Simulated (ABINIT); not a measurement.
# YN (Fm-3m) in ABINIT: single point with PBE

Aim: the single point of YN with PBE.

Program: ABINIT 10.8.3 (patched build). These are calculated values, not measurements. Logs are shortened: lines on timing, memory, paths and dates and some standing lists are left out, and cuts for length are marked. The log counts tension as positive stress, the text compression.

## (1) The crystal as given

It takes space group Fm-3m (No. 225, cubic). The conventional cell has a = 4.877 Å, b = 4.877 Å, c = 4.877 Å, α = 90.00°, β = 90.00°, γ = 90.00°. Around Y (site symmetry m-3m) lie 6 N at 2.44 Å. N (site symmetry m-3m) is surrounded by 6 Y at 2.44 Å.

## (2) Single point, PBE

File run.abi:

```
# Pseudopotentials
pp_dirpath "./"
pseudos "Y.upf, N.upf"

# Structure
acell 3*1.0
rprim
     0.0000000000     4.6080971549     4.6080971549
     4.6080971549     0.0000000000     4.6080971549
     4.6080971549     4.6080971549     0.0000000000
ntypat 2
znucl 39 7
natom 2
typat 1 2
xred
     0.0000000000     0.0000000000     0.0000000000
     0.5000000000     0.5000000000     0.5000000000

# Plane-wave basis
ecut 35.0

# k points
kptopt 1
ngkpt 7 7 7
nshiftk 1
shiftk 0.0 0.0 0.0

# Exchange and correlation
ixc 11

# Bands and occupations
nband 12
occopt 3
tsmear 0.00183747

# SCF cycle
nstep 100
tolvrs 1.0e-10

# Output
iomode 3
prtwf 0
prtden 0
prteig 0
prtebands 0
enunit 2
```

Potentials or basis: PseudoDojo NC SR PBE v0.4.1 standard.

Started as:

```
mpirun --bind-to none -np 4 abinit run.abi > log 2>&1
```

run.abo:

```text
.Version 10.8.3 of ABINIT
 Symmetries : space group Fm -3 m (#225); Bravais cF (face-center cubic)
================================================================================
 Values of the parameters that define the memory need of the present run
     intxc =       0    ionmov =       0      iscf =       7    lmnmax =       6
     lnmax =       6     mgfft =      36  mpssoang =       3    mqgrid =    3001
     natom =       2  nloc_mem =       1    nspden =       1   nspinor =       1
    nsppol =       1      nsym =      48    n1xccc =    2501    ntypat =       2
    occopt =       3   xclevel =       2
       mpw =        1948          nfft =       46656          nkpt =          20
================================================================================
================================================================================

--------------------------------------------------------------------------------
------------- Echo of variables that govern the present computation ------------
--------------------------------------------------------------------------------
 -outvars: echo values of preprocessed input variables --------
            acell      1.0000000000E+00  1.0000000000E+00  1.0000000000E+00 Bohr
              amu      8.89058500E+01  1.40067400E+01
             ecut      3.50000000E+01 Hartree
           enunit           2
              ixc          11
         kptrlatt        7    0    0      0    7    0      0    0    7
          kptrlen      4.56178345E+01
            natom           2
            nband          12
            ngfft          36      36      36
             nkpt          20
            nstep         100
             nsym          48
           ntypat           2
           occopt           3
           prtden           0
        prtebands           0
           prteig           0
            prtwf           0
            rprim      0.0000000000E+00  4.6080971549E+00  4.6080971549E+00
                       4.6080971549E+00  0.0000000000E+00  4.6080971549E+00
                       4.6080971549E+00  4.6080971549E+00  0.0000000000E+00
          spgroup         225
           tolvrs      1.00000000E-10
           tsmear      1.83747000E-03 Hartree
            typat      1  2
           xangst      0.0000000000E+00  0.0000000000E+00  0.0000000000E+00
                       2.4384999983E+00  2.4384999983E+00  2.4384999983E+00
            xcart      0.0000000000E+00  0.0000000000E+00  0.0000000000E+00
                       4.6080971549E+00  4.6080971549E+00  4.6080971549E+00
             xred      0.0000000000E+00  0.0000000000E+00  0.0000000000E+00
                       5.0000000000E-01  5.0000000000E-01  5.0000000000E-01
            znucl       39.00000    7.00000

================================================================================

 chkinp: Checking input parameters for consistency.

================================================================================
== DATASET  1 ==================================================================

--- !DatasetInfo
iteration_state: {dtset: 1, }
dimensions: {natom: 2, nkpt: 20, mband: 12, nsppol: 1, nspinor: 1, nspden: 1, mpw: 1948, }
cutoff_energies: {ecut:  35.0, pawecutdg:  -1.0, }
electrons: {nelect:   1.60000000E+01, charge:   0.00000000E+00, occopt:   3.00000000E+00, tsmear:   1.83747000E-03, }
meta: {optdriver: 0, ionmov: 0, optcell: 0, iscf: 7, paral_kgb: 0, }
...

 Exchange-correlation functional for the present dataset will be:
  GGA: Perdew-Burke-Ernzerhof functional - ixc=11
  J.P.Perdew, K.Burke, M.Ernzerhof, PRL 77, 3865 (1996)

 Real(R)+Recip(G) space primitive vectors, cartesian coordinates (Bohr,Bohr^-1):
 R(1)=  0.0000000  4.6080972  4.6080972  G(1)= -0.1085047  0.1085047  0.1085047
 R(2)=  4.6080972  0.0000000  4.6080972  G(2)=  0.1085047 -0.1085047  0.1085047
 R(3)=  4.6080972  4.6080972  0.0000000  G(3)=  0.1085047  0.1085047 -0.1085047
 Unit cell volume ucvol=  1.9570183E+02 bohr^3
 Angles (23,13,12)=  6.00000000E+01  6.00000000E+01  6.00000000E+01 degrees

 getcut: wavevector=  0.0000  0.0000  0.0000  ngfft=  36  36  36
         ecut(hartree)=     35.000   => boxcut(ratio)=   2.07428

--- Pseudopotential description ------------------------------------------------
- pspini: atom type   1  psp file is ./Y.upf
12 -101130 2 -1 1766                          pspcod,pspxc,lmax,lloc,mmax
     nproj     2     2     2

- pspini: atom type   2  psp file is ./N.upf
12 -101130 1 -1 1058                          pspcod,pspxc,lmax,lloc,mmax
     nproj     2     2     0

   3.79442953E+02                                ecore*ucvol(ha*bohr**3)
--------------------------------------------------------------------------------

================================================================================

--- !BeginCycle
iteration_state: {dtset: 1, }
solver: {iscf: 7, nstep: 100, nline: 4, wfoptalg: 0, }
tolerances: {tolvrs: 1.00E-10, }
...

     iter   Etot(hartree)      deltaE(h)  residm     vres2
 ETOT  1  -51.059654253222    -5.106E+01 6.513E-02 9.816E+02
 ETOT  2  -50.696797009562     3.629E-01 2.952E-02 2.461E+03
 ETOT  3  -51.292862244466    -5.961E-01 9.441E-03 1.931E+01
 ETOT  4  -51.297809322258    -4.947E-03 6.362E-02 2.461E+00
 ETOT  5  -51.296909170734     9.002E-04 8.978E-04 4.931E+00
 ETOT  6  -51.297976481526    -1.067E-03 1.738E-03 7.610E-01
 ETOT  7  -51.298168831864    -1.924E-04 2.606E-04 1.311E-02
 ETOT  8  -51.298172129554    -3.298E-06 2.622E-04 2.214E-04
 ETOT  9  -51.298172191781    -6.223E-08 7.350E-05 3.235E-06
 ETOT 10  -51.298172192760    -9.789E-10 6.356E-05 1.207E-07
 ETOT 11  -51.298172192790    -3.064E-11 4.804E-05 8.578E-09
 ETOT 12  -51.298172192792    -1.720E-12 3.655E-05 1.812E-12

 At SCF step   12       vres2   =  1.81E-12 < tolvrs=  1.00E-10 =>converged.

 Cartesian components of stress tensor (hartree/bohr^3)
  sigma(1 1)= -8.41168567E-05  sigma(3 2)=  0.00000000E+00
  sigma(2 2)= -8.41168567E-05  sigma(3 1)=  0.00000000E+00
  sigma(3 3)= -8.41168567E-05  sigma(2 1)=  0.00000000E+00

--- !ResultsGS
iteration_state: {dtset: 1, }
comment   : Summary of ground state results
lattice_vectors:
- [  0.0000000,   4.6080972,   4.6080972, ]
- [  4.6080972,   0.0000000,   4.6080972, ]
- [  4.6080972,   4.6080972,   0.0000000, ]
lattice_lengths: [   6.51683,    6.51683,    6.51683, ]
lattice_angles: [ 60.000,  60.000,  60.000, ] # degrees, (23, 13, 12)
lattice_volume:   1.9570183E+02
convergence: {deltae: -1.720E-12, res2:  1.812E-12, residm:  3.655E-05, diffor: null, }
etotal    :  -5.12981722E+01
entropy   :   0.00000000E+00
fermie    :   3.35141935E-01
cartesian_stress_tensor: # hartree/bohr^3
- [ -8.41168567E-05,   0.00000000E+00,   0.00000000E+00, ]
- [  0.00000000E+00,  -8.41168567E-05,   0.00000000E+00, ]
- [  0.00000000E+00,   0.00000000E+00,  -8.41168567E-05, ]
pressure_GPa:   2.4748E+00
xred      :
- [  0.0000E+00,   0.0000E+00,   0.0000E+00,  Y]
- [  5.0000E-01,   5.0000E-01,   5.0000E-01,  N]
cartesian_forces: # hartree/bohr
- [ -0.00000000E+00,  -0.00000000E+00,  -0.00000000E+00, ]
- [ -0.00000000E+00,  -0.00000000E+00,  -0.00000000E+00, ]
force_length_stats: {min:   0.00000000E+00, max:   0.00000000E+00, mean:   0.00000000E+00, }
...

 Integrated electronic density in atomic spheres:
 ------------------------------------------------
 Atom  Sphere_radius  Integrated_density
    1        2.00000          7.52393937
    2        2.00000          5.04203529
================================================================================

 ----iterations are completed or convergence reached----

 Mean square residual over all n,k,spin=   30.317E-08; max=  36.554E-06
 reduced coordinates (array xred) for    2 atoms
       0.000000000000      0.000000000000      0.000000000000
       0.500000000000      0.500000000000      0.500000000000
 rms dE/dt=  0.0000E+00; max dE/dt=  0.0000E+00; dE/dt below (all hartree)
    1       0.000000000000      0.000000000000      0.000000000000
    2       0.000000000000      0.000000000000      0.000000000000

 cartesian coordinates (angstrom) at end:
    1      0.00000000000000     0.00000000000000     0.00000000000000
    2      2.43849999834572     2.43849999834572     2.43849999834572

 cartesian forces (hartree/bohr) at end:
    1     -0.00000000000000    -0.00000000000000    -0.00000000000000
    2     -0.00000000000000    -0.00000000000000    -0.00000000000000
 frms,max,avg= 0.0000000E+00 0.0000000E+00   0.000E+00  0.000E+00  0.000E+00 h/b

 cartesian forces (eV/Angstrom) at end:
    1     -0.00000000000000    -0.00000000000000    -0.00000000000000
    2     -0.00000000000000    -0.00000000000000    -0.00000000000000
 frms,max,avg= 0.0000000E+00 0.0000000E+00   0.000E+00  0.000E+00  0.000E+00 e/A
 length scales=  1.000000000000  1.000000000000  1.000000000000 bohr
              =  0.529177210544  0.529177210544  0.529177210544 angstroms
 Fermi (or HOMO) energy (hartree) =   0.33514   Average Vxc (hartree)=  -0.42164
 Eigenvalues (hartree) for nkpt=  20  k points:
 kpt#   1, nband= 12, wtk=  0.00292, kpt=  0.0000  0.0000  0.0000 (reduced coord)
  -1.16837   -0.42039   -0.42039   -0.42039   -0.14326    0.33077    0.33077    0.33077
   0.44656    0.44656    0.44656    0.48649
      occupation numbers for kpt#   1
   2.00000    2.00000    2.00000    2.00000    2.00000    1.83064    1.83064    1.83064
   0.00000    0.00000    0.00000    0.00000
 prteigrs : prtvol=0 or 1, do not print more k-points.

 Fermi (or HOMO) energy (eV) =   9.11968   Average Vxc (eV)= -11.47341
 Eigenvalues (   eV  ) for nkpt=  20  k points:
 kpt#   1, nband= 12, wtk=  0.00292, kpt=  0.0000  0.0000  0.0000 (reduced coord)
 -31.79291  -11.43933  -11.43933  -11.43933   -3.89831    9.00066    9.00066    9.00066
  12.15157   12.15157   12.15157   13.23797
 prteigrs : prtvol=0 or 1, do not print more k-points.

--- !EnergyTerms
iteration_state     : {dtset: 1, }
comment             : Components of total free energy in Hartree
kinetic             :  1.85926485352876E+01
hartree             :  6.26712125231377E+00
xc                  : -1.10936920567211E+01
Ewald energy        : -4.28192187373142E+01
psp_core            :  1.93888305669305E+00
local_psp           : -2.75555026867381E+01
non_local_psp       :  3.37160933981496E+00
internal            : -5.12981512966641E+01
'-kT*entropy'       : -2.08961280459346E-05
total_energy        : -5.12981721927922E+01
total_energy_eV     : -1.39589437725091E+03
band_energy         : -3.58376390436177E+00
...

 Cartesian components of stress tensor (hartree/bohr^3)
  sigma(1 1)= -8.41168567E-05  sigma(3 2)=  0.00000000E+00
  sigma(2 2)= -8.41168567E-05  sigma(3 1)=  0.00000000E+00
  sigma(3 3)= -8.41168567E-05  sigma(2 1)=  0.00000000E+00

-Cartesian components of stress tensor (GPa)         [Pressure=  2.4748E+00 GPa]
- sigma(1 1)= -2.47480337E+00  sigma(3 2)=  0.00000000E+00
- sigma(2 2)= -2.47480337E+00  sigma(3 1)=  0.00000000E+00
- sigma(3 3)= -2.47480337E+00  sigma(2 1)=  0.00000000E+00

== END DATASET(S) ==============================================================
================================================================================

 -outvars: echo values of variables after computation  --------
            acell      1.0000000000E+00  1.0000000000E+00  1.0000000000E+00 Bohr
           etotal     -5.1298172193E+01
            fcart     -0.0000000000E+00 -0.0000000000E+00 -0.0000000000E+00
                      -0.0000000000E+00 -0.0000000000E+00 -0.0000000000E+00
            rprim      0.0000000000E+00  4.6080971549E+00  4.6080971549E+00
                       4.6080971549E+00  0.0000000000E+00  4.6080971549E+00
                       4.6080971549E+00  4.6080971549E+00  0.0000000000E+00
           strten     -8.4116856702E-05 -8.4116856702E-05 -8.4116856702E-05
                       0.0000000000E+00  0.0000000000E+00  0.0000000000E+00
           xangst      0.0000000000E+00  0.0000000000E+00  0.0000000000E+00
                       2.4384999983E+00  2.4384999983E+00  2.4384999983E+00
             xred      0.0000000000E+00  0.0000000000E+00  0.0000000000E+00
                       5.0000000000E-01  5.0000000000E-01  5.0000000000E-01
 Calculation completed.
```

Run time: 6.1 s. Hardware: 4 MPI ranks of Arm Neoverse V1, shared host; peak memory 0.24 GiB.

Results:

```yaml
Free_energy: -1395.8944 eV
Pressure: 2.5 GPa
Band_gap_on_the_k_mesh: 0.27 eV, indirect (least direct gap 0.69 eV)
Valence_electrons_inside_the_program's_atomic_spheres: Y 7.52; N 5.04
```

Caveat: an odd mesh through Γ misses points on the zone boundary, where band edges often lie.
